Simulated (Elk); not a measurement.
# Co: Fourier components of the all-electron density

```xyz
1
Lattice="-1.4023 1.4023 1.4023 1.4023 -1.4023 1.4023 1.4023 1.4023 -1.4023" Properties=species:S:1:pos:R:3 pbc="T T T"
Co    0.0000    0.0000    0.0000
```

The cell is the one relaxed in the Materials Project (mp-2647057), not relaxed further here; entries there can be hypothetical.

Runs of this kind can end on a higher state of the open shell or of the magnetic order, so this needn't be the ground state of the method.

The calculation used DFT, PBE, all-electron APW+lo, Dirac cores, scalar-relativistic bands (Elk 11.2.3 with local patches).

Sampling and basis: a Γ-centred 16×16×16 k mesh, Fermi–Dirac smearing of 0.0544 eV, R·Kmax = 8 on the mean sphere radius, lmax = 10, spin-polarised from start moments Co up, ending with a cell moment of 1.75 μB; no run of a second program bears this one out, and levels, gaps and moments can depend on Elk's basis and start.

|F| is in electrons for the cell listed above (1 atom), for atoms at rest (no thermal factor, no anomalous dispersion); h k l refer to that cell's reciprocal vectors, one member of each set of equal d and |F|. The magnetic column is the Fourier component of the spin density alone, without orbital moment.

```
  h k l  count   d (Å)  sin θ/λ (1/Å)  F modulus (e)  magnetic F modulus (μB)
  1 0 0     12  1.9832          0.252              ?                        ?
1 -1 -1      6  1.4023          0.357          15.84                    0.792
 2 -1 0     24  1.1450          0.437          13.71                    0.502
 0 2 -2     12  0.9916          0.504          12.14                    0.343
1 -1 -2     24  0.8869          0.564          10.92                    0.285
3 -1 -1      8  0.8096          0.618          10.09                    0.136
3 -2 -1     48  0.7496          0.667           9.37                    0.108
2 -2 -2      6  0.7012          0.713           8.76                    0.153
 2 2 -3     24  0.6611          0.756           8.34                    0.091
  0 0 3     12  0.6611          0.756           8.37                    0.041
 1 3 -1     24  0.6271          0.797              ?                        ?
  1 2 1     24  0.5980          0.836              ?                        ?
```

Q: Fill in the row 1 2 1.

A: |F| = 7.72 e, magnetic 0.018 μB.

Q: Fill in the row 1 3 -1.

A: |F| = 7.99 e, magnetic 0.050 μB.

Q: Fill in the row 1 0 0.

A: |F| = 19.16 e, magnetic 1.190 μB.

Q: What is F(000)?

A: The number of electrons in the cell, 27.

Run time: the Elk run behind this took 2.5 min on one thread (processor not recorded).
